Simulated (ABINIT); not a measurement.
Cu3N:

```
Cu N
1.0
     3.80700    0.00000    0.00000
     0.00000    3.80700    0.00000
     0.00000    0.00000    3.80700
Cu N
3 1
Direct
  0.00000 0.00000 0.50000
  0.00000 0.50000 0.00000
  0.50000 0.00000 0.00000
  0.00000 0.00000 0.00000
```

Base run:

```yaml
Program: ABINIT 10.8.3 (patched build)
Functional: LDA
Potentials_or_basis: JTH PAW LDA v2.0
Cutoff: 680 eV
k_mesh: 6 × 6 × 6
Occupations: fermi-dirac, width 0.05 eV
Spin: no spin polarisation
```

Its results: band gap on the k mesh 0.17 eV, indirect (least direct gap 0.70 eV).

Q: The run is repeated on the same cell with these changes: k mesh from 6 × 6 × 6 to 3 × 3 × 3. What comes out?

A: Band gap on the k mesh 1.66 eV, indirect (least direct gap 2.84 eV).

Caveats: some runs use coarse meshes; an odd mesh through Γ misses points on the zone boundary, where band edges often lie (some runs).

Run times: of two timed runs behind this (LDA single point; inputs of 4 atoms), the shorter took 19 s of wall time and the longer 84 s, on one thread of Arm Neoverse V1. Launch command: `abinit run.abi > log 2>&1`. The hosts were shared, so the times are rough.
